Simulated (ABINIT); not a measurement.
TiRh3:

```
CELL_PARAMETERS angstrom
3.82200 0.00000 0.00000
0.00000 3.82200 0.00000
0.00000 0.00000 3.82200
ATOMIC_POSITIONS crystal
Rh 0.50000 0.50000 0.00000
Rh 0.50000 0.00000 0.50000
Rh 0.00000 0.50000 0.50000
Ti 0.00000 0.00000 0.00000
```

```yaml
Program: ABINIT 10.8.3 (patched build)
Task: single point
Functional: PBEsol
Potentials_or_basis: PseudoDojo NC SR PBEsol v0.4.1 standard
Cutoff: 1197 eV
k_mesh: 7 × 7 × 7
Occupations: fermi-dirac, width 0.05 eV
Spin: no spin polarisation
```

On this cell: pressure -4.1 GPa; largest force zero by symmetry; band gap on the k mesh none (metal or under the smearing width).

The same run follows on a disturbed copy (atoms moved at random, drawn with an rms of 0.05 Å):

```
Rh Ti
1.0
     3.82200    0.00000    0.00000
     0.00000    3.82200    0.00000
     0.00000    0.00000    3.82200
Rh Ti
3 1
Direct
  0.50116 0.48736 0.00175
  0.49646 0.00331 0.49787
  0.99267 0.49497 0.50336
  0.99757 0.99726 0.00407
```

Task: What changes?

Result: The energy (extrapolated to zero smearing) moves by +4.9 meV/atom; pressure -3.8 GPa; largest force 0.515 eV/Å; band gap on the k mesh none (metal or under the smearing width).

Forces on the atoms (eV/Å):
```
Rh  -0.219  0.430 -0.039
Rh  -0.040 -0.489  0.156
Rh   0.254  0.138 -0.055
Ti   0.005 -0.079 -0.062
```

Stress tensor (GPa, compression positive):
```
-3.84  0.02 -0.03
 0.02 -3.86 -0.16
-0.03 -0.16 -3.78
```

Of two timed runs behind this (PBEsol single point; inputs of 4 atoms), the shorter took 38 s of wall time and the longer 4 min, on 4 MPI ranks of AMD EPYC 9R45 (Zen 5). Launch command: `mpirun --bind-to none -np 4 abinit run.abi > log 2>&1`. The hosts were shared with other jobs.
